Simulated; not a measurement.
Crystal: ThP.

```
Th P
1.0
     0.00000    2.91200    2.91200
     2.91200    0.00000    2.91200
     2.91200    2.91200    0.00000
Th P
1 1
Direct
  0.50000 0.50000 0.50000
  0.00000 0.00000 0.00000
```

```yaml
Program: an electronic-structure code
Task: relaxation of cell and atoms
Functional: r2SCAN
Potentials_or_basis: built-in PAW
Cutoff: "500 eV (not typed: the program's choice for these potentials)"
k_mesh: 8 × 8 × 8
Occupations: fermi-dirac, width 0.05 eV
Spin: no spin polarisation
```

At the start: volume 24.69 Å³/atom.

Where does the relaxation end?

It ends after 4 steps and the volume is 25.28 Å³/atom (+2.4 %); space group Fm-3m (No. 225, to 0.05 Å).

The path:
```
step  energy change (eV)  largest force (eV/Å)  volume (Å³)
   1              0.0000                0.0000        49.39
   2             -0.0098                0.0000        50.66
   3             -0.0099                0.0000        50.56
   4             -0.0102                0.0000        50.56
```

Final structure:
```
CELL_PARAMETERS angstrom
0.00000 2.93486 2.93486
2.93486 0.00000 2.93486
2.93486 2.93486 0.00000
ATOMIC_POSITIONS crystal
Th 0.50000 0.50000 0.50000
P 0.00000 0.00000 0.00000
```

Caveat: the magnetic or orbital state may not be the lowest; the plane-wave basis is chosen anew once the cell has moved, so the energies of steps on either side of that aren't comparable; the PAW data sets come from PBE, with cores solved anew for the run's functional, which leaves a small shift of forces and pressure.

The r2SCAN cell relaxation behind this (2 atoms in its input) took 8.7 s of wall time on 2 threads of AMD EPYC 7R13 (Zen 3), with a peak memory of 0.55 GiB. Launch command: `dft run input.yaml --threads 2 --pin off --max-ram 5632MiB --backend cpu --events-out ev --progress --plain --runs-dir out`. The host was shared, and the program was a development build.
